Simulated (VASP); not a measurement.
Runs of VASP 6.6.1 on GaAs. It takes space group P6_3mc (No. 186, hexagonal). Conventional cell: a = 4.171 Å, b = 4.171 Å, c = 6.614 Å, α = 90.00°, β = 90.00°, γ = 120.00°. Ga (site symmetry 3m) has 4 As at 2.51 to 2.54 Å as nearest neighbours. Around As (site symmetry 3m) lie 4 Ga at 2.51 to 2.54 Å. Measurements of this composition are mostly on another form, of space group No. 216.

| cell | further INCAR settings | gap on the mesh (eV) | pressure (GPa) |
| --- | --- | --- | --- |
| biaxial strain in the a-b plane, c and atoms relaxed: +3.0 % | ALGO = Fast; EDIFF = 1e-06; NBANDS = 26 | 0.05 | -2.4 |
| P6_3mc, 24.91 Å³/atom | ALGO = Fast; EDIFF = 1e-06; NBANDS = 26 | 0.05 | -2.4 |
| biaxial strain in the a-b plane, c and atoms relaxed: +4.5 % | ALGO = Fast; EDIFF = 1e-07; NBANDS = 26 | none | -3.5 |
| P6_3mc, 23.11 Å³/atom | ALGO = Fast; EDIFF = 1e-06; NBANDS = 26 | 0.27 | 1.8 |
| biaxial strain in the a-b plane, c and atoms relaxed: +4.5 % | ALGO = Fast; EDIFF = 1e-06; NBANDS = 26 | none | (a) |

Alike in all rows: task single point; level PBE; potentials or basis VASP PAW PBE potentials, release 64 (Ga_d, As); no spin polarisation; k mesh 12 × 12 × 6; cutoff (eV) 520; smearing gaussian 0.02 eV.

**Question.** Fill in the values left out.

**Answer.** (a) -2.6.

A k mesh can miss the band edges, and the runs leave out spin-orbit coupling on As, Ga.

A gap of «none» marks a metal or a gap under the smearing width.

Time and hardware: 5 timed runs behind this (PBE single point; inputs of 4 atoms) took 2.6 to 3 min of wall time each (median 2.7 min), on one MPI rank of Intel Xeon Platinum 8559C (Emerald Rapids). Launch command: `mpirun -np 1 vasp_std > vasp.out`. The hosts were shared with other jobs.
